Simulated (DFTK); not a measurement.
# ZrB (Fm-3m) in DFTK: reference runs

Aim: a first look at ZrB with PBE, on the cell as given and on a disturbed one.

Program: DFTK 0.8.2. These are calculated values, not measurements. Logs are shortened: lines on timing, memory, paths and dates and some standing lists are left out, and cuts for length are marked.

## Step 1: Starting point

It takes space group Fm-3m (No. 225, cubic). Conventional cell: a = 4.650 Å, b = 4.650 Å, c = 4.650 Å, α = 90.00°, β = 90.00°, γ = 90.00°. Zr (site symmetry m-3m) is surrounded by 6 B at 2.33 Å. B (site symmetry m-3m) has 6 Zr at 2.33 Å as nearest neighbours.

## Step 2: Single point, PBE

File run.jl:

```julia
using DFTK
using PseudoPotentialData
using Unitful, UnitfulAtomic
using LinearAlgebra, Printf
include("save.jl")
disable_threading()

# lattice vectors are the columns
lattice = austrip(1u"Å") * [           0.0          2.325          2.325;
                    2.325            0.0          2.325;
                    2.325          2.325            0.0]
symbols   = [:Zr, :B]
positions = [[0.0, 0.0, 0.0],
             [0.5, 0.5, 0.5]]
pseudopotentials = PseudoFamily("dojo.nc.sr.pbe.v0_4_1.standard.upf")
elements = Dict(s => ElementPsp(s, pseudopotentials) for s in unique(symbols))
atoms    = [elements[s] for s in symbols]

build_model(lattice, positions; symmetries=true) =
    model_DFT(lattice, atoms, positions;
              functionals=PBE(),
              temperature=austrip(0.05u"eV"),
              smearing=Smearing.FermiDirac(),
              symmetries)
Ecut  = 38.0  # hartree
kgrid = [10, 10, 10]
tol   = 1e-6
to_GPa = ustrip(uconvert(u"GPa", 1u"hartree/bohr^3"))

model = build_model(lattice, positions)
basis = PlaneWaveBasis(model; Ecut, kgrid)
display(basis)
scfres = self_consistent_field(basis;
                               tol,
                               nbandsalg=AdaptiveBands(model; n_bands_converge=12))
display(scfres.energies)
@printf "Fermi level: %.6f eV\n" ustrip(auconvert(u"eV", something(scfres.εF, NaN)))
forces = compute_forces_cart(scfres)
println("Forces (eV/Å)")
for (s, f) in zip(symbols, forces)
    @printf "%-3s %12.6f %12.6f %12.6f\n" s ustrip.(auconvert.(u"eV/Å", f))...
end
stress = compute_stresses_cart(scfres)
println("Stress (GPa)")
display(round.(stress * to_GPa; digits=4))
println("Levels at the first k-point (eV): ", round.(ustrip.(auconvert.(u"eV", scfres.eigenvalues[1][1:scfres.n_bands_converge])); digits=4))
save_scf!(scfres; forces, stress)
```

Potentials or basis: dojo.nc.sr.pbe.v0_4_1.standard.upf (PBE).

Run with:

```bash
$ julia --threads=1 run.jl  # save.jl only writes the numbers to a file and isn't shown; printed stress counts tension as positive; times include loading and compiling
```

The log of the run:

```text
PlaneWaveBasis discretization:

    Ecut                 : 38.0 Ha
    fft_size             : (40, 40, 40), 64000 total points
    kgrid                : MonkhorstPack([10, 10, 10])
    num.   red. kpoints  : 1000
    num. irred. kpoints  : 47

    Discretized Model(gga_x_pbe+gga_c_pbe, 3D):
        lattice (in Bohr)    : [0         , 4.39361   , 4.39361   ]
                               [4.39361   , 0         , 4.39361   ]
                               [4.39361   , 4.39361   , 0         ]
        unit cell volume     : 169.63 Bohr³

        atoms                : BZr
        pseudopot. family    : PseudoFamily("dojo.nc.sr.pbe.v0_4_1.standard.upf")

        num. electrons       : 15
        spin polarization    : none
        temperature          : 0.0018375 Ha
        smearing             : DFTK.Smearing.FermiDirac()

        terms                : Kinetic()
                               AtomicLocal()
                               AtomicNonlocal()
                               Ewald(nothing)
                               PspCorrection()
                               Hartree()
                               Xc(gga_x_pbe, gga_c_pbe)
                               Entropy()
n     Energy            log10(ΔE)   log10(Δρ)   Diag   Δtime
---   ---------------   ---------   ---------   ----   ------
  1   -53.51770926852                   -0.76    4.5    5.52s
  2   -53.56532072808       -1.32       -1.16    2.0    4.27s
  3   -53.57539493421       -2.00       -2.19    3.0    3.88s
  4   -53.57542976226       -4.46       -2.58    1.9    2.76s
  5   -53.57543596302       -5.21       -3.59    2.2    3.47s
  6   -53.57543607218       -6.96       -4.11    2.9    3.71s
  7   -53.57543607303       -9.07       -4.90    2.0    3.18s
  8   -53.57543607310      -10.13       -5.48    2.8    3.62s
  9   -53.57543607310      -11.39       -6.11    1.9    3.21s
Energy breakdown (in Ha):
    Kinetic             16.6577722
    AtomicLocal         -28.1582294
    AtomicNonlocal      5.4494752
    Ewald               -44.3794562
    PspCorrection       1.9619956
    Hartree             6.2389339
    Xc                  -11.3456067
    Entropy             -0.0003206

    total               -53.575436073104
Fermi level: 11.092574 eV
Forces (eV/Å)
Zr     -0.000000    -0.000000    -0.000000
B      -0.000000    -0.000000     0.000000
Stress (GPa)
3×3 StaticArraysCore.SMatrix{3, 3, Float64, 9} with indices SOneTo(3)×SOneTo(3):
 -34.5757    0.0       0.0
   0.0     -34.5757    0.0
   0.0       0.0     -34.5757
Levels at the first k-point (eV): [-35.681, -13.4275, -13.4275, -13.4275, 2.766, 13.0279, 13.0279, 13.0279, 14.81, 14.81, 14.9241, 14.9241]
```

It took 80 s on 1 thread of Intel Xeon Platinum 8488C (Sapphire Rapids), shared host; peak memory 1.7 GiB.

What came out:

```yaml
Free_energy: -1457.8619 eV
Pressure: 34.6 GPa
Band_gap_on_the_k_mesh: none (metal or under the smearing width)
```

Caveat: the pressure on the cell as given is tens of GPa.

## Step 3: Single point, PBE (atoms moved at random, drawn with an rms of 0.05 Å)

Changes to run.jl since step 2:

```diff
@@ -12,4 +12,4 @@
 symbols   = [:Zr, :B]
-positions = [[0.0, 0.0, 0.0],
-             [0.5, 0.5, 0.5]]
+positions = [[-0.001592, 0.009886, 0.00417],
+             [0.502429, 0.491319, 0.515216]]
 pseudopotentials = PseudoFamily("dojo.nc.sr.pbe.v0_4_1.standard.upf")
```

Potentials or basis: dojo.nc.sr.pbe.v0_4_1.standard.upf (PBE).

Run with:

```bash
$ julia --threads=1 run.jl  # save.jl only writes the numbers to a file and isn't shown; printed stress counts tension as positive; times include loading and compiling
```

Run time: 18 min. Hardware: 1 thread of Intel Xeon Platinum 8488C (Sapphire Rapids), shared host; peak memory 6.4 GiB.

Results (log left out):

| Property | Result |
| --- | --- |
| Free energy | -1457.8489 eV |
| Pressure | 34.7 GPa |
| Largest force | 0.503 eV/Å |
| Band gap on the k mesh | none (metal or under the smearing width) |

Forces on the atoms (eV/Å):
```
Zr  -0.170  0.341 -0.329
B    0.170 -0.341  0.329
```

Stress tensor (GPa, compression positive):
```
34.57  0.07 -0.07
 0.07 34.82  0.14
-0.07  0.14 34.80
```

Levels at points of the mesh, in eV from the Fermi level:
| k point | band 5 | band 6 | band 7 | band 8 | band 9 | band 10 | band 11 | band 12 |
| --- | --- | --- | --- | --- | --- | --- | --- | --- |
| (0.00, 0.00, 0.00) | -8.33 | 1.87 | 1.90 | 1.92 | 3.43 | 3.54 | 3.90 | 4.05 |
| (-0.50, 0.00, 0.00) | -4.19 | -3.61 | -1.41 | -1.40 | 5.77 | 5.77 | 7.36 | 8.29 |
| (0.00, -0.50, 0.00) | -4.21 | -3.60 | -1.42 | -1.42 | 5.77 | 5.77 | 7.37 | 8.33 |
| (-0.50, -0.50, 0.00) | -6.50 | -1.13 | -0.30 | 2.54 | 2.57 | 5.50 | 6.93 | 6.93 |
| (0.00, 0.00, -0.50) | -4.20 | -3.61 | -1.41 | -1.41 | 5.77 | 5.77 | 7.37 | 8.30 |
| (-0.50, 0.00, -0.50) | -6.50 | -1.13 | -0.30 | 2.54 | 2.57 | 5.50 | 6.93 | 6.93 |
| (0.00, -0.50, -0.50) | -6.50 | -1.14 | -0.31 | 2.53 | 2.58 | 5.51 | 6.93 | 6.93 |
| (-0.50, -0.50, -0.50) | -4.19 | -3.61 | -1.41 | -1.40 | 5.77 | 5.77 | 7.36 | 8.29 |
